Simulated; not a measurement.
Relax this structure to zero stress and force, keeping its symmetry:

```cif
data_structure
_symmetry_space_group_name_H-M 'P 1'
_symmetry_Int_Tables_number 1
_cell_length_a 3.9938
_cell_length_b 3.9938
_cell_length_c 3.9938
_cell_angle_alpha 90.000
_cell_angle_beta 90.000
_cell_angle_gamma 90.000
_cell_volume 63.70
loop_
_atom_site_label
_atom_site_type_symbol
_atom_site_fract_x
_atom_site_fract_y
_atom_site_fract_z
_atom_site_occupancy
Mn1 Mn 0.00000 0.50000 0.50000 1
Mn2 Mn 0.50000 0.00000 0.50000 1
Mn3 Mn 0.50000 0.50000 0.00000 1
Ag1 Ag 0.00000 0.00000 0.00000 1
N1 N 0.50000 0.50000 0.50000 1
```

Theory: DFT LDA, scalar-relativistic, plane waves, PAW.

Settings: cutoff 420 eV, Γ-centred mesh 10×10×10 on the computed 5-atom cell, Gaussian smearing of 0.10 eV; collinear spin from starting moments 3.18 3.18 3.18 0 0 μB.

Task: What does it relax to?

Result: The volume drops by 2.06 Å³/atom to 10.68 Å³/atom, and the energy falls by 141.3 meV/atom. The cell ends with a moment of 4.87 μB (only this magnetic start was tried). Final structure:
```
Mn Ag N
1.0
     3.76605    0.00000    0.00000
     0.00000    3.76605    0.00000
     0.00000    0.00000    3.76605
Mn Ag N
3 1 1
Direct
  0.00000 0.50000 0.50000
  0.50000 0.00000 0.50000
  0.50000 0.50000 0.00000
  0.00000 0.00000 0.00000
  0.50000 0.50000 0.50000
```

The state reached may not be the lowest one. The program reads another magnetic order as possibly lower. Moments started parallel, and an antiferromagnetic order may lie lower.

Cost: 1 run of about 3 core-minutes, on Arm Neoverse V2 (shared hosts).